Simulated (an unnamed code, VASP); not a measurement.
One calculation of TaS2, two programs

INCAR

```
SYSTEM = TaS2
  ALGO = Normal
  EDIFF = 1E-7
  ENCUT = 520
  GGA = PE
  ISIF = 2
  ISMEAR = 0
  LASPH = .TRUE.
  LCHARG = .FALSE.
  LREAL = .FALSE.
  LWAVE = .FALSE.
  NBANDS = 18
  NELM = 60
  PREC = Accurate
  SIGMA = 0.014
```

Contents of KPOINTS:

```
k-points
0
G
  9 9 5
  0 0 0
```

Contents of POSCAR:

```
TaS2
1.0
    3.3500000000      0.0000000000      0.0000000000
   -1.6750000000      2.9011851027      0.0000000000
    0.0000000000      0.0000000000      5.8600000000
Ta S
1 2
Direct
    0.0000000000      0.0000000000      0.0000000000
    0.6666666667      0.3333333333      0.7500000000
    0.3333333333      0.6666666667      0.2500000000
```

input.yaml

```yaml
crystal:
  lattice:
    - [3.35, 0.0, 0.0]
    - [-1.675, 2.9011851027, 0.0]
    - [0.0, 0.0, 5.86]
  atoms:
    - { symbol: Ta, position: [0.0, 0.0, 0.0] }
    - { symbol: S, position: [0.6666666667, 0.3333333333, 0.75] }
    - { symbol: S, position: [0.3333333333, 0.6666666667, 0.25] }
hamiltonian:
  xc: pbe
  pseudopotentials: { kind: paw }
kpoints:
  mp_grid: { grid: [9, 9, 5] }
scf:
  occupations: { method: gaussian, width: 0.014 }
output:
  forces: true
  stress: true
  eigenvalues: true
  write_density: true
  write_potential: true
  elf: true
  volumetric_format: npy
```

Alike in both runs: task single point; functional PBE; k mesh 9 × 9 × 5; occupations gaussian, width 0.014 eV; no spin polarisation.

```csv
,VASP,unnamed code
version,VASP 6.6.1,unnamed code
potentials or method,"VASP PAW PBE potentials, release 64 (Ta_pv, S)",unnamed-code PAW
plane-wave cutoff (eV),520,420
valence electrons in the cell,23,25
```

VASP gave:

| Property | Result |
| --- | --- |
| gap on the k mesh at the Fermi level (eV) | none |
| pressure (GPa) | 9.1 |
| largest component of the traceless stress (GPa) | 3.45 |
| rms of the force components (eV/Å) | 0.597 |

**Question.** Which values does the unnamed code return?

**Answer.** gap on the k mesh at the Fermi level (eV): none; pressure (GPa): 9.1; largest component of the traceless stress (GPa): 3.37; rms of the force components (eV/Å): 0.590.

Atom by atom the forces differ by 0.006 eV/Å (rms over components). A gap of «none» marks a metal or a gap that the smearing closes. The functional is the same, so the differences come from potentials, cutoffs and numerics. The two sets of potentials don't hold the same shells in valence.

Caveats: this functional lacks dispersion, which binds the layers, so the pressure and a relaxed spacing across them are unreliable; forces of over 1 eV/Å show positions far from the minimum, so gaps and moduli don't describe the material at rest. The runs have no spin-orbit coupling, so splittings on Ta are missing.

Time and hardware:

|  | VASP | unnamed code |
| --- | --- | --- |
| wall time | not given | 1.1 s |
| run on | 1 core | 2 threads |
| processor | AMD EPYC 7R43 (Zen 3) | AMD EPYC 9R14 (Zen 4) |
| launch command | `mpirun -np 1 vasp_std > vasp.out` | `dft run input.yaml --threads 2 --pin off --max-ram 5632MiB --backend cpu --events-out ev --progress --plain --runs-dir out` |

Each run was timed once on a host shared with other jobs, which can slow it. A run may also have computed things that aren't shown. The unnamed code was a development build. These times show the scale of the cost.
